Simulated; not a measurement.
**SrHfO3: the band gap up the ladder of functionals**

The task here is to estimate one member of a computed series from the others.

Program: an electronic-structure code. PAW datasets, plane waves. No spin polarisation and no zero-point or thermal motion.

**The cell**

The cell was relaxed beforehand with r2SCAN.

It is tetragonal, I4/mcm (No. 140); conventional cell a = 5.743 Å, c = 8.294 Å, 13.68 Å³ an atom. Near Sr stand 8 O at 2.61–2.87 Å; near Hf stand 6 O at 2.07–2.08 Å; near O stand 2 Hf at 2.08 Å and 2 Sr at 2.61 Å; near O stand 2 Hf at 2.07 Å and 4 Sr at 2.87 Å.

Structure file:

```
CELL_PARAMETERS angstrom
-2.87128 2.87128 4.14710
2.87128 -2.87128 4.14710
2.87128 2.87128 -4.14710
ATOMIC_POSITIONS crystal
Sr 0.25000 0.75000 0.50000
Sr 0.75000 0.25000 0.50000
Hf 0.50000 0.50000 0.00000
Hf 0.00000 0.00000 0.00000
O 0.69585 0.19585 0.89170
O 0.19585 0.30415 0.50000
O 0.80415 0.69585 0.50000
O 0.30415 0.80415 0.10830
O 0.75000 0.75000 0.00000
O 0.25000 0.25000 0.00000
```

Set-up of the first run:

input.yaml reads:

```yaml
crystal:
  lattice:
    - [-2.8712824405, 2.8712824405, 4.1470974332]
    - [2.8712824405, -2.8712824405, 4.1470974332]
    - [2.8712824405, 2.8712824405, -4.1470974332]
  atoms:
    - { symbol: Sr, position: [0.25, 0.75, 0.5] }
    - { symbol: Sr, position: [0.75, 0.25, 0.5] }
    - { symbol: Hf, position: [0.5, 0.5, 0.0] }
    - { symbol: Hf, position: [0.0, 0.0, 0.0] }
    - { symbol: O, position: [0.6958516682, 0.1958516682, 0.8917033364] }
    - { symbol: O, position: [0.1958516682, 0.3041483318, 0.5] }
    - { symbol: O, position: [0.8041483318, 0.6958516682, 0.5] }
    - { symbol: O, position: [0.3041483318, 0.8041483318, 0.1082966636] }
    - { symbol: O, position: [0.75, 0.75, 0.0] }
    - { symbol: O, position: [0.25, 0.25, 0.0] }
kpoints:
  mp_grid: { grid: [6, 6, 6] }
  band_path:
    path:
      - [[0.0, 0.0, 0.0], [-1.103620665559e-17, 1.103620665559e-17, 0.5], [0.25, 0.25, 0.25], [8.49238640204e-18, 0.5, -8.49238640204e-18], [0.0, 0.0, 0.0], [0.5, 0.5, -0.5], [0.3698404305949, 0.6301595694051, -0.3698404305949]]
      - [[-0.3698404305949, 0.3698404305949, 0.3698404305949], [0.0, 0.0, 0.0]]
      - [[-1.103620665559e-17, 1.103620665559e-17, 0.5], [-0.2396808611897, 0.2396808611897, 0.5]]
      - [[0.5, 0.5, -0.2396808611897], [0.5, 0.5, -0.5]]
    npoints: 10
hamiltonian:
  xc: pbe
scf:
  occupations: { method: fermi_dirac, width: 0.02 }
  n_extra_bands: 6
output:
  forces: true
  stress: true
  eigenvalues: true
```

The run is started by

```bash
$ dft run input.yaml --threads 4 --pin off --max-ram 6451MiB --backend cpu --events-out ev --progress --plain --runs-dir out
```

Among the steps run: PBE band path; r2SCAN; HSE06 at the same geometry; PBE+SOC at the same geometry; PBE0 at the same geometry.

One table of the session follows, with a row left open; its other results are not shown here.

| level | gap (eV) |
| --- | --- |
| PBE | 4.17 |
| r2SCAN | ? |
| HSE06 | 5.72 |
| PBE+SOC | 4.04 |
| PBE0 | 6.48 |

Q: Estimate the row for r2SCAN from the others.

As computed: gap (eV): 4.70. In the column «gap (eV)» it lies between PBE (4.17) and HSE06 (5.72).

Meshes: PBE 6×6×6, r2SCAN 6×6×6, HSE06 4×4×4, PBE+SOC 6×6×6, PBE0 4×4×4

PBE+SOC gives the least gap, 4.04 eV, and PBE0 the largest, 6.48 eV. PBE reaches 73 % of the HSE06 value, and r2SCAN 82 %. PBE0 lies 0.76 eV above HSE06, which differs from it by screening the long-range exchange. The levels disagree on whether the gap is direct.

Caveats from the session: Warnings in the runs' records: stress scf threshold loose, stress exchange threshold loose.

Time and hardware: 5 timed runs behind this (inputs of 10 atoms) took 19 s to 6.6 min of wall time each (median 79 s), on 4 threads of Intel Xeon at 2.5 GHz (Skylake/Cascade Lake). For example: PBE band structure, 19 s; r2SCAN single point, 24 s; PBE0 single point, 5.9 min; HSE06 single point, 6.6 min. This isn't a like-for-like benchmark. The hosts were shared, and the program was a development build.
